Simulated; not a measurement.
Something may be wrong with this calculation of BaCoO3.

Contents of input.yaml:

```yaml
crystal:
  lattice:
    - [5.59, 0.0, 0.0]
    - [-2.795, 4.8410820072, 0.0]
    - [0.0, 0.0, 4.82]
  atoms:
    - { symbol: Ba, position: [0.6666666667, 0.3333333333, 0.75] }
    - { symbol: Ba, position: [0.3333333333, 0.6666666667, 0.25] }
    - { symbol: Co, position: [0.0, 0.0, 0.5] }
    - { symbol: Co, position: [0.0, 0.0, 0.0] }
    - { symbol: O, position: [0.6666599999, 0.83333, 0.75] }
    - { symbol: O, position: [0.83333, 0.16667, 0.25] }
    - { symbol: O, position: [0.16667, 0.3333400001, 0.75] }
    - { symbol: O, position: [0.3333400001, 0.16667, 0.25] }
    - { symbol: O, position: [0.16667, 0.83333, 0.75] }
    - { symbol: O, position: [0.83333, 0.6666599999, 0.25] }
hamiltonian:
  xc: pbesol
  pseudopotentials: { kind: paw }
magnetization:
  spin_polarized: true
  initial_magnetization: 0.0
  spin_locking: { lock_magnetization: hard }
kpoints:
  mp_grid: { grid: [5, 5, 5] }
scf:
  occupations: { method: fermi_dirac, width: 0.05 }
  mixing: { algorithm: anderson, beta: 1.0, ndim: 1, preconditioner: none }
  max_iter: 75
output:
  forces: true
  stress: true
  eigenvalues: true
```

Potentials or basis: built-in PAW.

Command:

```sh
$ dft run input.yaml --threads 4 --pin off --max-ram 11264MiB --backend cpu --events-out ev --progress --plain --runs-dir out
```

Output:

```text
Warning: output.stress: scf.convergence.dr2_threshold = 1e-7 eV (the SCF's general default) is looser than the 1e-9 eV advised for a printed stress (1e-10 eV for each atom of the cell: 10). What an SCF threshold leaves in a stress goes as its square root, and in the free energy as the threshold itself, and one threshold admits the most on a small cell: of the crystals measured, under no hybrid functional and no lock of the moments, on runs that ended without the residual-converged pass, on stresses that held no estimate of that error, the worst erred by over 100 MPa in a component at 1e-7 eV an atom and by under 5 at 1e-10. Set scf.convergence.dr2_threshold to 1e-9 eV or tighter. The threshold is an SCF's pass mark: one that does not reach it within its budget of iterations ends unconverged, or closes short of it on a stop that the run arms, and scf.convergence.dr2_threshold's page says what that costs each kind of run
Warning: RAYON_NUM_THREADS=4 ignored (pool sized by the plan → 4); use --threads N
Engine: dft, aarch64-unknown-linux-gnu
Pseudopotentials: kind: paw
Pseudopotential: Ba, paw, valence charge 10, recommended cutoff 420 eV (normal), Ba.paw
Pseudopotential: Co, paw, valence charge 17, recommended cutoff 420 eV (normal), Co.paw
[... 35 lines left out ...]
SCF iter  12: F=—  HF=-56472.040326 eV  |F-HF|=—  |Δ(HF+E_count)|=    7.78e2  Δρ=2.42e0 (↑2.42e0 ↓2.42e0)  dr2=4.95e4  dr2_m=0.00e0  M=0.000 μB ∫|m|=0.000 μB  β_m=1.00  ethr=3.10e-3  ⟨swp⟩=41.3  Hψ=36916  notcnv=1  defer=131
SCF iter  13: F=—  HF=-55694.940392 eV  |F-HF|=—  |Δ(HF+E_count)|=    7.77e2  Δρ=2.42e0 (↑2.42e0 ↓2.42e0)  dr2=4.95e4  dr2_m=0.00e0  M=0.000 μB ∫|m|=0.000 μB  β_m=1.00  ethr=3.10e-3  ⟨swp⟩=43.7  Hψ=34914  notcnv=5  defer=139
SCF iter  14: F=—  HF=-56470.981755 eV  |F-HF|=—  |Δ(HF+E_count)|=    7.76e2  Δρ=2.42e0 (↑2.42e0 ↓2.42e0)  dr2=4.95e4  dr2_m=0.00e0  M=0.000 μB ∫|m|=0.000 μB  β_m=1.00  ethr=3.10e-3  ⟨swp⟩=40.5  Hψ=35888  notcnv=2  defer=134
SCF iter  15: F=—  HF=-55694.497716 eV  |F-HF|=—  |Δ(HF+E_count)|=    7.76e2  Δρ=2.42e0 (↑2.42e0 ↓2.42e0)  dr2=4.95e4  dr2_m=0.00e0  M=0.000 μB ∫|m|=0.000 μB  β_m=1.00  ethr=3.10e-3  ⟨swp⟩=43.7  Hψ=35059  notcnv=2  defer=129
SCF iter  16: F=—  HF=-56470.784240 eV  |F-HF|=—  |Δ(HF+E_count)|=    7.76e2  Δρ=2.42e0 (↑2.42e0 ↓2.42e0)  dr2=4.95e4  dr2_m=0.00e0  M=0.000 μB ∫|m|=0.000 μB  β_m=1.00  ethr=3.10e-3  ⟨swp⟩=40.7  Hψ=36727  notcnv=2  defer=135
Error: SIGTERM received: cancelled by the caller after 16 completed SCF iterations
```

Problem. How did it end, and where is the flaw?

Solution. The run was cut off at its time limit. The input holds a flaw that was put in on purpose: mixing far too strong (scf.mixing = algorithm anderson, beta 1.0, ndim 1, preconditioner none).

Time and hardware: of two timed runs behind this (inputs of 10 atoms; 1 unconverged or failed), the shorter lasted 5.5 s of wall time and the longer 41 s, on 4 threads of Arm Neoverse V2. The hosts were shared, so the times are rough. The program was a development build.
